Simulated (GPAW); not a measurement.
Runs of GPAW 26.7.0 on YSb. The structure is cubic, space group Fm-3m (No. 225). Conventional cell: a = 6.190 Å, b = 6.190 Å, c = 6.190 Å, α = 90.00°, β = 90.00°, γ = 90.00°. Sb (site symmetry m-3m) is surrounded by 6 Y at 3.10 Å. Around Y (site symmetry m-3m) lie 6 Sb at 3.10 Å. 

| task | level | potentials or basis | spin | cell | k mesh | cutoff (eV) | smearing | band path | band points | spin axis theta (degrees) | spin axis phi (degrees) | soc after scf | gap on the mesh (eV) | pressure (GPa) |
| --- | --- | --- | --- | --- | --- | --- | --- | --- | --- | --- | --- | --- | --- | --- |
| band structure | PBE | GPAW PAW data sets (gpaw-data 1.2.1), pw | SOC, no magnetisation | as given | 6 × 6 × 6 | 600 | fermi-dirac 0.05 eV | GXWKGLUWLK,UX | 60 | 90 | 45 | second variation | - | 0.3 |
| relaxation of cell and atoms | RPBE | the program's PAW data sets (release 1.2.1) made for this functional, pw | off | relaxed to 5 GPa | 8 × 8 × 8 | 600 | fermi-dirac 0.05 eV | - | - | - | - | - | none | 5.0 |
| band structure | PBEsol | PAW data sets generated in the run's folder for this functional, pw | off | as given | 8 × 8 × 8 | 600 | fermi-dirac 0.05 eV | GXWKGLUWLK,UX | 100 | - | - | - | - | -2.3 |
| electron localisation function | PBE | GPAW PAW data sets (gpaw-data 1.2.1), pw | off | as given | 5 × 5 × 5 | 510 | fermi-dirac 0.1 eV | - | - | - | - | - | none | 0.0 |
| single point | PBE | GPAW PAW data sets (gpaw-data 1.2.1), pw | off | as given | 8 × 8 × 8 | 600 | gaussian 0.011 eV | - | - | - | - | - | none | 0.2 |
| band structure | RPBE | the program's PAW data sets (release 1.2.1) made for this functional, pw | off | as given | 8 × 8 × 8 | 600 | fermi-dirac 0.05 eV | GXWKGLUWLK,UX | 80 | - | - | - | - | (a) |
| band structure | PBEsol | PAW data sets generated in the run's folder for this functional, pw | SOC, no magnetisation | as given | 6 × 6 × 6 | 600 | fermi-dirac 0.05 eV | GXWKGLUWLK,UX | 80 | 0 | 0 | second variation | - | -2.3 |
| band structure | PBE | GPAW PAW data sets (gpaw-data 1.2.1), pw | off | as given | 8 × 8 × 8 | 600 | fermi-dirac 0.05 eV | GXWKGLUWLK,UX | 80 | - | - | - | - | 0.2 |

Problem. Fill in the values left out.

Solution. (a) 1.9.

Caveats: spin-orbit coupling is left out, which moves the levels of the heavy elements (some runs); spin-orbit coupling was added after a scalar SCF, so levels and gaps hold it while energy, forces, pressure and moments don't (some runs); this program's spin-orbit splittings come out too wide for heavy elements (some runs); the real-space grid changes only in steps as the cell moves (some runs); the cutoff is short for stress and forces, so pressures can be off by a GPa or more (some runs).

A k mesh can miss the band edges, and rows without SOC leave out spin-orbit coupling on Sb, Y.

A gap of «none» marks a metal or a gap under the smearing width.

Timing: 8 timed runs behind this (inputs of 2 atoms) needed 12 to 84 s of wall time each (median 64 s), on one thread of Arm Neoverse V1. For example: PBE single point, 22 s; PBE band structure (2 runs), 50 to 67 s each; RPBE band structure, 65 s; PBEsol band structure (2 runs), 62 to 82 s each; RPBE cell relaxation, 84 s. This isn't a like-for-like benchmark. The hosts were shared with other jobs.
